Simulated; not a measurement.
The system is HgS.

```
Hg S
1.0
     4.14500    0.00000    0.00000
    -2.07250    3.58968    0.00000
     0.00000    0.00000    9.49600
Hg S
3 3
Cartesian
  0.5807 1.0058 0.0000
  -1.4918 2.5838 3.1653
  2.9836 0.0000 6.3307
  1.0593 1.8347 4.7480
  -1.0132 1.7550 7.9133
  2.0265 0.0000 1.5827
```

Measurements of this composition are mostly on another form, of space group No. 152.

Base run:

```yaml
Program: an electronic-structure code
Functional: LDA
Potentials_or_basis: all-electron LAPW, scalar-relativistic
Cutoff: 269 eV (chosen from the basis error)
Basis_error_allowed: 0.002 eV/atom
k_mesh: 8 × 8 × 3
Occupations: fermi-dirac, width 0.05 eV
Spin: no spin polarisation
```

Its results: band gap on the k mesh 1.30 eV, indirect (least direct gap 1.33 eV); pressure -1.7 GPa; largest force 0.048 eV/Å.

Q: The run is repeated on the same cell with these changes: functional from LDA to PBEsol. What comes out?

A: Band gap on the k mesh 1.36 eV, indirect (least direct gap 1.39 eV); pressure 0.5 GPa; largest force 0.167 eV/Å.

PBEsol binds less tightly than LDA, so the same cell stands under more pressure.

Caveats: spin-orbit coupling is left out, which moves the levels of the heavy elements.

Wall time of the runs with 6 atoms in the input: LDA band structure, 92 s; PBEsol band structure, 93 s. They ran on 4 threads of Intel Xeon at 2.5 GHz (Skylake/Cascade Lake). The times give a sense of scale, and aren't a controlled comparison. The hosts were shared with other jobs. The program was a development build.
